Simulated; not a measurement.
# LiH (Fm-3m): a series of runs

Runs on LiH. Level: PBEsol. Tasks: single point, equation of state.

Program: an electronic-structure code. These are calculated values, not measurements. Logs are shortened: lines on timing, memory, paths and dates and some standing lists are left out, and cuts for length are marked.

## 1. Starting point

It takes space group Fm-3m (No. 225, cubic). The conventional cell has a = 4.074 Å, b = 4.074 Å, c = 4.074 Å, α = 90.00°, β = 90.00°, γ = 90.00°. Around Li (site symmetry m-3m) lie 6 H at 2.04 Å. H (site symmetry m-3m) is surrounded by 6 Li at 2.04 Å.

## 2. Single point, PBEsol, 7.94 Å³/atom (volume scaled by 0.94)

input.yaml

```yaml
crystal:
  lattice:
    - [0.0, 1.9951720069, 1.9951720069]
    - [1.9951720069, 0.0, 1.9951720069]
    - [1.9951720069, 1.9951720069, 0.0]
  atoms:
    - { symbol: Li, position: [0.0, 0.0, 0.0] }
    - { symbol: H, position: [0.5, 0.5, 0.5] }
kpoints:
  mp_grid: { grid: [11, 11, 11] }
scf:
  occupations: { method: fermi_dirac, width: 0.05 }
hamiltonian:
  xc: pbesol
  pseudopotentials: { kind: all_electron, lapw: { basis_error: 0.001 } }
output:
  forces: true
  stress: true
  eigenvalues: true
```

Potentials or basis: all-electron LAPW, scalar-relativistic.

The run is started by

```
> dft run input.yaml --threads 1 --pin off --max-ram 3072MiB --backend cpu --events-out ev --progress --plain --runs-dir out
```

Log:

```text
Warning: RAYON_NUM_THREADS=1 ignored (pool sized by the plan → 1); use --threads N
LAPW: plane waves up to 6.916 Å⁻¹, error target 1.0e-3 eV per atom; small_component_spin mean_spin; H in spheres of 0.920 Å, 1 of its electrons in bands, Dirac shells []; Li in spheres of 1.075 Å, 3 of its electrons in bands, Dirac shells [] (how accurate: hamiltonian.pseudopotentials.lapw.basis_error, Limitations)
Engine: dft, aarch64-unknown-linux-gnu
Pseudopotentials: kind: all_electron
Pseudopotential: Li, LAPW, valence charge 3, lapw/all_electron/scalar/gaussian/Li, Koelling and Harmon's equation, gaussian nucleus
Pseudopotential: H, LAPW, valence charge 1, lapw/all_electron/scalar/gaussian/H, Koelling and Harmon's equation, gaussian nucleus
Functional definition: PBEsol
  exchange = pbesol_x
  correlation = pbesol_c
Crystal: 2 atoms, lattice volume = 15.884 Å³
Basis set: ecut = 182.24941445276383 eV, 89 PW (Γ), exchange–correlation at level 2
Bands: 6, of which v1, the nominal top of the filled ones, is band 2 counted from 1 (1 counted from 0)
Symmetry: 48 space group operations
Space group: Fm-3m (ITA 225), of the structure as read, at distance tolerance 2.5e-5 Å
k-points: 56 of 1331
Non-local potential: Li, projectors of the file, none
Non-local potential: H, projectors of the file, none
Initial density: superposition of atomic densities (chi_scale 0.1, normalization cell, long waves kept (reshape's long-wave potential 0.00 eV rms))
Initial wavefunctions: plane waves of lowest kinetic energy (no species holds an atomic orbital)
Functional: x = pbesol(κ = 0.804, μ = 0.12345679012345678), c = pbesol(β = 0.046)
iter 1 solved again at ethr=8.26e-3 eV; its pass at ethr=1.00e-1 eV (dr2=3.30e-1 eV) is discarded
SCF iter   1: F=—  HF=-219.735602 eV  |F-HF|=—  |Δ(HF+E_count)|=         —  Δρ=4.55e-2  dr2=3.30e-1  ethr=8.26e-3  ⟨swp⟩=2.0  Hψ=2659  notcnv=0
preconditioner: auto → none  [insulator: Δε(μ)=3.781 eV  Ē_g=14.675 eV  σ=0.050 eV  W_gap=1.00  n_scr=0 (ndim 8)  ℏωp=13.2 eV  f_vac=0.000  D(μ)=0.00/eV (n_scr^D=0)  ε∞_Penn≈1.8]
SCF iter   2: F=—  HF=-219.527155 eV  |F-HF|=—  |Δ(HF+E_count)|=   2.08e-1  Δρ=1.54e-2  dr2=3.83e-2  ethr=8.26e-3  ⟨swp⟩=2.0  Hψ=1008  notcnv=0
iter 3 solved again at ethr=1.98e-6 eV; its pass at ethr=9.57e-4 eV (dr2=7.93e-5 eV) is discarded
SCF iter   3: F=—  HF=-219.506473 eV  |F-HF|=—  |Δ(HF+E_count)|=   2.07e-2  Δρ=7.86e-4  dr2=7.91e-5  ethr=1.98e-6  ⟨swp⟩=2.0  Hψ=1684  notcnv=0
SCF iter   4: F=—  HF=-219.506659 eV  |F-HF|=—  |Δ(HF+E_count)|=         —  Δρ=9.55e-5  dr2=1.47e-6  ethr=1.98e-6  ⟨swp⟩=2.0  Hψ=784  notcnv=0
the basis was enlarged: its passes take 43.2 KiB over the memory plan, 1 of 1 planned eigensolver slots
SCF iter   5: F=-219.506659 eV  HF=-219.506659 eV  |F-HF|=1.39e-8  |Δ(HF+E_count)|=   1.06e-7  Δρ=2.38e-6  dr2=8.12e-10  ethr=3.68e-8  ⟨swp⟩=2.0  Hψ=784  notcnv=0
SCF 1 converged in 5 iterations: F = -219.506659 eV  dr2 = 8.12e-10
SCF converged after 5 iterations
Free energy (F): -219.506659 eV
Harris-Foulkes:  -219.506659 eV  (|F-HF|=1.39e-8)
Internal energy: -219.506659 eV  (E = F + TS)
E sigma→0 (E₀):  -219.506659 eV
Fermi energy:    2.147666 eV
--- Per-component energies (eV) ---
  E_band       = -89.332456
  E_kinetic    = 216.797144
  E_xc         = -59.184945
  E_electrostatic = -377.118858  (all electrons and nuclei)
  E_smearing   = -0.000000  (= −TS)
  E_closure    = 0.000000  (closes the sum)
  E_atoms      = -213.275044  (free atoms, spherical and without spin; not in F)
  Σ components = -219.506659   (vs F -219.506659, Δ=0.00e0)
  Basis errors (estimates in eV, not in F): energy 3.0e-4 per atom: plane waves 2.9e-4 (1.5e-4 summed), levels above the bands 1.3e-139, relativity 4.4e-10, radial functions 1.3e-5, core shells 0.0e0; eigenvalues (radial functions only) 4.5e-4; not estimated: angular momenta, meshes, grids; target (lapw.basis_error) 1.0e-3; muffin-tin radii H 0.920 Å, Li 1.075 Å
--- Forces (eV/Å), atoms counted from 1 ---
  atom   1  Li    -0.00000000     0.00000000     0.00000000
  atom   2  H      0.00000000    -0.00000000     0.00000000
  max |Σ_I F_I| component: 1.85e-31 eV/Å
--- Stress (GPa, compression-positive) ---
       -0.318845       0.000000      -0.000000
        0.000000      -0.318845      -0.000000
       -0.000000      -0.000000      -0.318845
  P = ⅓ Tr σ = -0.3188 GPa (-3.188 kbar)
--- Band table (eV; the first three rows and the last of 56) ---
  k-point 0: bands = ["-42.9986", "-4.8710", "16.9970", "18.6279", "18.6279", "18.6279"]
  k-point 1: bands = ["-42.9945", "-4.7239", "15.6623", "17.7816", "18.2783", "18.2783"]
  k-point 2: bands = ["-42.9834", "-4.2906", "12.6509", "16.6252", "17.6736", "17.6736"]
  k-point 55: bands = ["-42.9310", "0.3287", "5.4501", "6.3973", "12.5229", "18.2142"]
```

Run time: 1.6 s. Hardware: 1 thread of Arm Neoverse V1, shared host; peak memory 0.19 GiB.

What came out:

* Free energy: -219.5067 eV
* Pressure: -0.3 GPa
* Band gap on the k mesh: 2.94 eV, direct

Caveat: an odd mesh through Γ misses points on the zone boundary, where band edges often lie.

## 3. Single point, PBEsol, 8.11 Å³/atom (volume scaled by 0.96)

Changes to input.yaml since step 2:

```diff
@@ -2,5 +2,5 @@
   lattice:
-    - [0.0, 1.9951720069, 1.9951720069]
-    - [1.9951720069, 0.0, 1.9951720069]
-    - [1.9951720069, 1.9951720069, 0.0]
+    - [0.0, 2.009222977, 2.009222977]
+    - [2.009222977, 0.0, 2.009222977]
+    - [2.009222977, 2.009222977, 0.0]
   atoms:
```

Potentials or basis: all-electron LAPW, scalar-relativistic.

The run is started by

```
> dft run input.yaml --threads 1 --pin off --max-ram 3072MiB --backend cpu --events-out ev --progress --plain --runs-dir out
```

It took 1.6 s on 1 thread of Arm Neoverse V1, shared host; peak memory 0.19 GiB.

It converged, with:

| Item | Value |
| --- | --- |
| Free energy | -219.5052 eV |
| Pressure | -1.1 GPa |
| Band gap on the k mesh | 2.95 eV, direct |

Caveat: an odd mesh through Γ misses points on the zone boundary, where band edges often lie.

## 4. Single point, PBEsol, 8.28 Å³/atom (volume scaled by 0.98)

Changes to input.yaml since step 3:

```diff
@@ -2,5 +2,5 @@
   lattice:
-    - [0.0, 2.009222977, 2.009222977]
-    - [2.009222977, 0.0, 2.009222977]
-    - [2.009222977, 2.009222977, 0.0]
+    - [0.0, 2.023080125, 2.023080125]
+    - [2.023080125, 0.0, 2.023080125]
+    - [2.023080125, 2.023080125, 0.0]
   atoms:
```

The run is started by

```
> dft run input.yaml --threads 1 --pin off --max-ram 3072MiB --backend cpu --events-out ev --progress --plain --runs-dir out
```

Wall time 1.6 s (1 thread of Arm Neoverse V1, shared host); peak memory 0.19 GiB.

It converged, with:

```
Free energy            : -219.5023 eV
Pressure               : -1.7 GPa
Band gap on the k mesh : 2.96 eV, direct
```

Caveat: an odd mesh through Γ misses points on the zone boundary, where band edges often lie.

## 5. Single point, PBEsol, 8.45 Å³/atom

Changes to input.yaml since step 4:

```diff
@@ -2,5 +2,5 @@
   lattice:
-    - [0.0, 2.023080125, 2.023080125]
-    - [2.023080125, 0.0, 2.023080125]
-    - [2.023080125, 2.023080125, 0.0]
+    - [0.0, 2.03675, 2.03675]
+    - [2.03675, 0.0, 2.03675]
+    - [2.03675, 2.03675, 0.0]
   atoms:
```

The run is started by

```
> dft run input.yaml --threads 1 --pin off --max-ram 3072MiB --backend cpu --events-out ev --progress --plain --runs-dir out
```

Wall time 1.6 s (1 thread of Arm Neoverse V1, shared host); peak memory 0.19 GiB.

Results (log left out):

| Item | Value |
| --- | --- |
| Free energy | -219.4980 eV |
| Pressure | -2.3 GPa |
| Band gap on the k mesh | 2.98 eV, direct |

Caveat: an odd mesh through Γ misses points on the zone boundary, where band edges often lie.

## 6. Single point, PBEsol, 8.62 Å³/atom (volume scaled by 1.02)

Changes to input.yaml since step 5:

```diff
@@ -2,5 +2,5 @@
   lattice:
-    - [0.0, 2.03675, 2.03675]
-    - [2.03675, 0.0, 2.03675]
-    - [2.03675, 2.03675, 0.0]
+    - [0.0, 2.0502388037, 2.0502388037]
+    - [2.0502388037, 0.0, 2.0502388037]
+    - [2.0502388037, 2.0502388037, 0.0]
   atoms:
```

Potentials or basis: all-electron LAPW, scalar-relativistic.

The run is started by

```
> dft run input.yaml --threads 1 --pin off --max-ram 3072MiB --backend cpu --events-out ev --progress --plain --runs-dir out
```

Run time: 1.6 s. Hardware: 1 thread of Arm Neoverse V1, shared host; peak memory 0.19 GiB.

The run converged. Its results:

```
Free energy            : -219.4925 eV
Pressure               : -2.9 GPa
Band gap on the k mesh : 2.99 eV, direct
```

Caveat: an odd mesh through Γ misses points on the zone boundary, where band edges often lie.

## 7. Single point, PBEsol, 8.79 Å³/atom (volume scaled by 1.04)

Changes to input.yaml since step 6:

```diff
@@ -2,5 +2,5 @@
   lattice:
-    - [0.0, 2.0502388037, 2.0502388037]
-    - [2.0502388037, 0.0, 2.0502388037]
-    - [2.0502388037, 2.0502388037, 0.0]
+    - [0.0, 2.0635524157, 2.0635524157]
+    - [2.0635524157, 0.0, 2.0635524157]
+    - [2.0635524157, 2.0635524157, 0.0]
   atoms:
```

The run is started by

```
> dft run input.yaml --threads 1 --pin off --max-ram 3072MiB --backend cpu --events-out ev --progress --plain --runs-dir out
```

It took 1.6 s on 1 thread of Arm Neoverse V1, shared host; peak memory 0.19 GiB.

Results (log left out):

```
Free energy            : -219.4859 eV
Pressure               : -3.4 GPa
Band gap on the k mesh : 3.00 eV, direct
```

Caveat: an odd mesh through Γ misses points on the zone boundary, where band edges often lie.

## 8. Single point, PBEsol, 8.96 Å³/atom (volume scaled by 1.06)

Changes to input.yaml since step 7:

```diff
@@ -2,5 +2,5 @@
   lattice:
-    - [0.0, 2.0635524157, 2.0635524157]
-    - [2.0635524157, 0.0, 2.0635524157]
-    - [2.0635524157, 2.0635524157, 0.0]
+    - [0.0, 2.0766964161, 2.0766964161]
+    - [2.0766964161, 0.0, 2.0766964161]
+    - [2.0766964161, 2.0766964161, 0.0]
   atoms:
```

The run is started by

```
> dft run input.yaml --threads 1 --pin off --max-ram 3072MiB --backend cpu --events-out ev --progress --plain --runs-dir out
```

It took 1.6 s on 1 thread of Arm Neoverse V1, shared host; peak memory 0.19 GiB.

The run converged. Its results:

* Free energy: -219.4782 eV
* Pressure: -3.9 GPa
* Band gap on the k mesh: 3.01 eV, direct

Caveat: an odd mesh through Γ misses points on the zone boundary, where band edges often lie.

## 9. Equation of state, PBEsol

Potentials or basis: all-electron LAPW, scalar-relativistic.

No new run: the results of the series are fitted here.

What came out:

```
Equilibrium volume : 7.87 Å³/atom (rough: see the caveat)
Bulk modulus       : 37 GPa (rough)
```

Energy against volume, from the lowest point:
```csv
volume (Å³/atom),energy (meV/atom)
7.942,0.00
8.111,0.73
8.280,2.20
8.449,4.34
8.618,7.09
8.787,10.40
8.956,14.23
```

Caveat: the minimum lies near or beyond the end of the volumes run.

## 10. For comparison

An earlier run on the cell as given: functional PBE; potentials or basis all-electron LAPW, scalar-relativistic; cutoff 176 eV (chosen from the basis error); basis error allowed 0.001 eV/atom; k mesh 11 × 11 × 11; occupations fermi-dirac, width 0.05 eV; no spin polarisation.

- Pressure: -1.7 GPa
- Band gap on the k mesh: 3.20 eV, direct
- Loewdin charges: Li +0.61; H -0.56 e
